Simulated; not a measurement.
A relaxation computed with an electronic-structure code, from input to last step.

```yaml
crystal:
  lattice:
    - [3.4384221284, 0.0, 0.0]
    - [-1.7192110642, 2.9777609122, 0.0]
    - [0.0, 0.0, 13.3845286041]
  atoms:
    - { symbol: Te, position: [0.3333333333, 0.6666666667, 0.8852559661] }
    - { symbol: Te, position: [0.6666666667, 0.3333333333, 0.1147440339] }
    - { symbol: Te, position: [0.6666666667, 0.3333333333, 0.3852559661] }
    - { symbol: Te, position: [0.3333333333, 0.6666666667, 0.6147440339] }
    - { symbol: W, position: [0.3333333333, 0.6666666667, 0.25] }
    - { symbol: W, position: [0.6666666667, 0.3333333333, 0.75] }
basis:
  ecutwfc: 420
kpoints:
  mp_grid: { grid: [9, 9, 2] }
hamiltonian:
  xc: pbe
  dispersion: d3bj
scf:
  occupations: { method: gaussian, width: 0.02 }
output:
  forces: true
  stress: true
  eigenvalues: true
relax:
  adjacent_minimum: "off"
  f_tol: 0.01
  max_steps: 30
  cell: { stress_tol: 0.1, fix: [volume] }
```

```bash
dft run input.yaml --threads 1 --pin off --max-ram 2560MiB --backend cpu --events-out ev --progress --plain --runs-dir out
```

All numbers below come from an electronic-structure code, DFT PBE+D3(BJ), scalar-relativistic, plane waves, PAW.

The volume is held at 0.94 times that of the relaxed cell.

Of 6 frames 5 are shown, positions in Å and forces in eV/Å; the SCF threshold varies from step to step. Steps run on the plane waves of an earlier cell, with a Pulay correction in the pressure. The basis is chosen afresh for the last frame, the zero of the energies, and at times for earlier ones too; energy and pressure step there, also at an unchanged geometry. The mark taken_back stands on steps that the optimiser undid.

```xyz
6
Lattice="3.4384 0.0000 0.0000 -1.7192 2.9778 0.0000 0.0000 0.0000 13.3845" Properties=species:S:1:pos:R:3:forces:R:3 pbc="T T T" step=1 free_energy_over_end_meV_per_atom=4.72 pressure_GPa=5.78
Te    0.0000    1.9852   11.8487    0.0000    0.0000    0.4934
Te    1.7192    0.9926    1.5358    0.0000    0.0000   -0.4934
Te    1.7192    0.9926    5.1565    0.0000    0.0000    0.4934
Te    0.0000    1.9852    8.2281    0.0000    0.0000   -0.4934
W     0.0000    1.9852    3.3461    0.0000    0.0000    0.0000
W     1.7192    0.9926   10.0384    0.0000    0.0000    0.0000
6
Lattice="3.4662 0.0000 0.0000 -1.7331 3.0018 0.0000 0.0000 0.0000 13.1707" Properties=species:S:1:pos:R:3:forces:R:3 pbc="T T T" step=2 free_energy_over_end_meV_per_atom=60.95 pressure_GPa=-2.33 taken_back
Te    0.0000    2.0012   11.8024    0.0000    0.0000   -1.6660
Te    1.7331    1.0006    1.3682    0.0000    0.0000    1.6660
Te    1.7331    1.0006    5.2171    0.0000    0.0000   -1.6660
Te    0.0000    2.0012    7.9536    0.0000    0.0000    1.6660
W     0.0000    2.0012    3.2927    0.0000    0.0000    0.0000
W     1.7331    1.0006    9.8780    0.0000    0.0000    0.0000
6
Lattice="3.4400 0.0000 0.0000 -1.7200 2.9791 0.0000 0.0000 0.0000 13.3725" Properties=species:S:1:pos:R:3:forces:R:3 pbc="T T T" step=3 free_energy_over_end_meV_per_atom=0.13 pressure_GPa=3.51
Te    0.0000    1.9861   11.8701    0.0000    0.0000   -0.0544
Te    1.7200    0.9930    1.5024    0.0000    0.0000    0.0544
Te    1.7200    0.9930    5.1839    0.0000    0.0000   -0.0544
Te    0.0000    1.9861    8.1886    0.0000    0.0000    0.0544
W     0.0000    1.9861    3.3431    0.0000    0.0000    0.0000
W     1.7200    0.9930   10.0294    0.0000    0.0000    0.0000
6
Lattice="3.4528 0.0000 0.0000 -1.7264 2.9902 0.0000 0.0000 0.0000 13.2734" Properties=species:S:1:pos:R:3:forces:R:3 pbc="T T T" step=4 free_energy_over_end_meV_per_atom=0.28 pressure_GPa=3.65 taken_back
Te    0.0000    1.9935   11.7845    0.0000    0.0000    0.0023
Te    1.7264    0.9967    1.4889    0.0000    0.0000   -0.0023
Te    1.7264    0.9967    5.1478    0.0000    0.0000    0.0023
Te    0.0000    1.9935    8.1256    0.0000    0.0000   -0.0023
W     0.0000    1.9935    3.3184    0.0000    0.0000    0.0000
W     1.7264    0.9967    9.9551    0.0000    0.0000    0.0000
6
Lattice="3.4441 0.0000 0.0000 -1.7220 2.9827 0.0000 0.0000 0.0000 13.3405" Properties=species:S:1:pos:R:3:forces:R:3 pbc="T T T" step=6 free_energy_over_end_meV_per_atom=0.00 pressure_GPa=3.70
Te    0.0000    1.9884   11.8404    0.0000    0.0000   -0.0009
Te    1.7220    0.9942    1.5001    0.0000    0.0000    0.0009
Te    1.7220    0.9942    5.1702    0.0000    0.0000   -0.0009
Te    0.0000    1.9884    8.1704    0.0000    0.0000    0.0009
W     0.0000    1.9884    3.3351    0.0000    0.0000    0.0000
W     1.7220    0.9942   10.0054    0.0000    0.0000    0.0000
```

Time: 70 s on 1 thread of Arm Neoverse V1, on a shared host, peak memory 0.47 GiB.

Spin–orbit coupling is left out, which can shift energies with elements as heavy as these.